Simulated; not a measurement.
# Several inputs for Li8PbO6

Cell: an entry of the Crystallography Open Database (COD).

```xyz
15
Lattice="2.7715 1.6001 5.2100 -2.7715 1.6001 5.2100 0.0000 -3.2003 5.2100" Properties=species:S:1:pos:R:3 pbc="T T T"
Li    0.0000    0.0000   10.1501
Li    0.0000    0.0000    5.4799
Li    1.0809    1.4913    8.5460
Li    0.7511   -1.6817    8.5460
Li   -1.8320    0.1904    8.5460
Li   -1.0809   -1.4913    7.0840
Li   -0.7511    1.6817    7.0840
Li    1.8320   -0.1904    7.0840
Pb    0.0000    0.0000    0.0000
O    -0.9950   -1.5377    9.1149
O    -0.8342    1.6305    9.1149
O     1.8292   -0.0928    9.1149
O     0.9950    1.5377    6.5151
O     0.8342   -1.6305    6.5151
O    -1.8292    0.0928    6.5151
```

Atoms are numbered from 1 in the order listed; like atoms form one site, named after its first atom.

Reference run. All values are calculated (DFT, PBE, plane waves and PAW, scalar-relativistic, 420 eV cutoff, Γ-centred 5×5×5 k-points, Fermi–Dirac smearing 0.02 eV), not measured.

It gives V_zz (10²¹ V/m²) O 6.50 (η 0.12), Pb -3.07 (η 0.00), Li3 -0.12 (η 0.76), among others. Each of these runs changes the input as listed (caps on SCF iterations aside):

A. scf.eigensolver.kind: not typed → davidson; basis.precision: not typed → f64
B. hamiltonian.xc: pbe → pbesol

(1) Which of these changes matter for the gradients?

## Answers

(1) 

| run | O V_zz (η) | Pb V_zz (η) | Li3 V_zz (η) | largest change of a gradient tensor, all atoms | note |
| --- | --- | --- | --- | --- | --- |
| A | 6.50 (0.12) | -3.07 (0.00) | -0.12 (0.76) | 0.00 | converged |
| B | 6.45 (0.12) | -3.07 (0.00) | -0.11 (0.76) | 0.05 | converged |

Run B moves them most, on O (V_zz from 6.50 to 6.45).

On the reference run: The largest force is 0.3 eV/Å, so the atoms aren't at the calculated equilibrium and relaxing them would move these values. Spin–orbit coupling is left out, which by the program's warning shifts gradients at and beside heavy atoms such as Pb by some per cent, and by up to a factor of two. With these PAW files V_zz is typically within 2 to 3 % of all-electron values, but misses above 10 % occur on Li.

Time and hardware: 3 timed runs behind this (inputs of 15 atoms) needed 13 to 15 s of wall time each, on one thread of Intel Xeon Platinum 8488C (Sapphire Rapids). Launch command: `dft run input.yaml --threads 1 --pin off --max-ram 2560MiB --backend cpu --events-out ev --progress --plain --runs-dir out`. The hosts were shared, so the times are rough. The program was a development build.
